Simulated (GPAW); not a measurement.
Crystal: BeTe.

```
Te Be
1.0
     0.00000    2.77000    2.77000
     2.77000    0.00000    2.77000
     2.77000    2.77000    0.00000
Te Be
1 1
Direct
  0.75000 0.75000 0.75000
  0.00000 0.00000 0.00000
```

```yaml
Program: GPAW 26.7.0
Task: relaxation of cell and atoms
Functional: PBE
Dispersion: D4
Potentials_or_basis: GPAW PAW data sets (gpaw-data 1.2.1)
Cutoff: 800 eV
Basis: pw
k_mesh: 8 × 8 × 8
Occupations: fermi-dirac, width 0.05 eV
Spin: no spin polarisation
```

At the start: pressure 2.0 GPa; volume 21.25 Å³/atom.

Task: Where does the relaxation end?

Result: Over 3 steps the energy falls by 3.9 meV/atom and the volume is 21.88 Å³/atom (+3.0 %); space group F-43m (No. 216, to 0.05 Å).

The path:
```tsv
step	energy change (eV)	largest force (eV/Å)	pressure (GPa)	volume (Å³)
1	0.0000	0.0000	1.96	42.51
2	-0.0026	0.0000	1.58	42.75
3	-0.0077	0.0000	0.04	43.77
```

Final structure:
```yaml
crystal:
  lattice:
    - [0.00000, 2.79706, 2.79706]
    - [2.79706, 0.00000, 2.79706]
    - [2.79706, 2.79706, 0.00000]
  atoms:
    - { symbol: Te, position: [0.75000, 0.75000, 0.75000] }
    - { symbol: Be, position: [0.00000, 0.00000, 0.00000] }
```

Caveat: the real-space grid changes only in steps as the cell moves.

The PBE+D4 cell relaxation behind this (2 atoms in its input) took 2.6 min on one thread of AMD EPYC 7571. The host was shared, so the time is rough.
